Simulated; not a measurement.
## Does MgZnO2 in P3m1 form from MgO and ZnO?

Plane-wave DFT with scalar-relativistic PAW potentials, cutoff 420 eV, Γ-centred meshes chosen by cell and gap, Gaussian smearing with energies taken to zero width. Every cell was relaxed (cell and atoms) in a run of its own, within the symmetry of its start. Functional: PBE.

The ternary relaxed to P3m1, 4 atoms in the computed cell, a = 3.299 Å, c = 5.203 Å; sites (symmetry × multiplicity) Mg 3m. × 1, Zn 3m. × 1, O 3m. × 1 + 3m. × 1.

Total energies hold large constants for each element; a whole number of eV per atom of each element is taken off below, which cancels in a balanced reaction.

```tsv
compound	lowest structure computed	structures tried	V (Å³/atom)	gap on mesh (eV)	E (eV per formula unit, common shift removed)
MgZnO2	P3m1	2	12.26	1.73	-7.8742
MgO	Fm-3m	7	9.62	4.46	-5.1390
ZnO	P6_3mc	4	12.32	0.74	-2.8466
```

Balance the reaction and work out its energy at 0 K.

The balance is MgO + ZnO → MgZnO2. ΔE = 0.111 eV per formula unit, 28 meV/atom, and the volume changes by 11.7 %. This form of the ternary lies above these binaries, so at 0 K it is at best metastable, by at least this much: a few tens of meV per atom are within reach of entropy at synthesis temperatures (k_BT is 86 meV at 1000 K), though mixing entropy favours a disordered solid solution, not this ordered cell. Against the elements it is bound by 2.03 eV/atom, 73 times the size of this reaction energy: the binaries together are bound more strongly still, and stability is decided by the small difference. A lower form of a binary that wasn't tried would raise the value, and a lower form of the ternary would lower it.

Cost: 6 timed runs behind this (inputs of 2 to 4 atoms) took 5.3 to 45 s of wall time each (median 19 s), on 1 to 4 threads of AMD EPYC (Zen 3) or Arm Neoverse V2 (where recorded). Launch command of the longest: `dft run input.yaml --threads 4 --pin off --max-ram 8192MiB --backend cpu --events-out ev --progress --plain --runs-dir out`. Some hosts were shared, and the program was a development build.
